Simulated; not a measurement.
TaRu:

```
CELL_PARAMETERS angstrom
1.65412 -2.34161 0.00000
1.65412 2.34161 0.00000
0.00000 0.00000 4.16242
ATOMIC_POSITIONS crystal
Ta 0.50000 0.50000 0.50000
Ru 0.00000 0.00000 0.00000
```

The cell comes from a database or a generator and needn't be the stable form of this composition.

- Program: an electronic-structure code
- Task: relaxation of cell and atoms
- Functional: BLYP
- Dispersion: D4
- Potentials or basis: built-in PAW
- Cutoff: 420 eV (not typed: the program's choice for these potentials)
- k mesh: 10 × 10 × 7
- Occupations: fermi-dirac, width 0.05 eV
- Spin: no spin polarisation

At the start: volume 16.12 Å³/atom.

Q: Where does the relaxation end?

A: It ends after 16 steps and the volume is 16.07 Å³/atom (-0.3 %); space group P4/mmm (No. 123, to 0.05 Å).

Step by step:
```tsv
step	energy change (eV)	largest force (eV/Å)	volume (Å³)
1	0.0000	0.0000	32.24
2	-0.0056	0.0000	32.47
3	-0.0166	0.0000	32.52
4	-0.0560	0.0000	32.45
5	-0.1287	0.0000	32.19
6	-0.2109	0.0000	32.33
7	-0.2587	0.0000	31.77
8	-0.2616	0.0000	31.95
9	-0.2617	0.0000	31.87
10	-0.2617	0.0000	31.90
11	-0.3191	0.0000	31.90
12	-0.3415	0.0000	32.08
13	-0.3466	0.0000	32.08
14	-0.3469	0.0000	32.15
15	-0.3469	0.0000	32.15
16	-0.3471	0.0000	32.15
```

Final structure:
```yaml
crystal:
  lattice:
    - [2.15348, -2.15434, 0.00000]
    - [2.15348, 2.15434, 0.00000]
    - [0.00000, 0.00000, 3.46454]
  atoms:
    - { symbol: Ta, position: [0.50000, 0.50000, 0.50000] }
    - { symbol: Ru, position: [0.00000, 0.00000, 0.00000] }
```

Caveat: the plane-wave basis is chosen anew once the cell has moved, so the energies of steps on either side of that aren't comparable; pairwise dispersion overbinds metals, which lowers pressure and volume; the PAW data sets come from PBE, with cores solved anew for the run's functional, which leaves a small shift of forces and pressure.

The BLYP+D4 cell relaxation behind this (2 atoms in its input) took 40 s on 2 threads of Arm Neoverse V1, with a peak memory of 0.38 GiB. Launch command: `dft run input.yaml --threads 2 --pin off --max-ram 5632MiB --backend cpu --events-out ev --progress --plain --runs-dir out`. The host was shared with other jobs. The program was a development build.
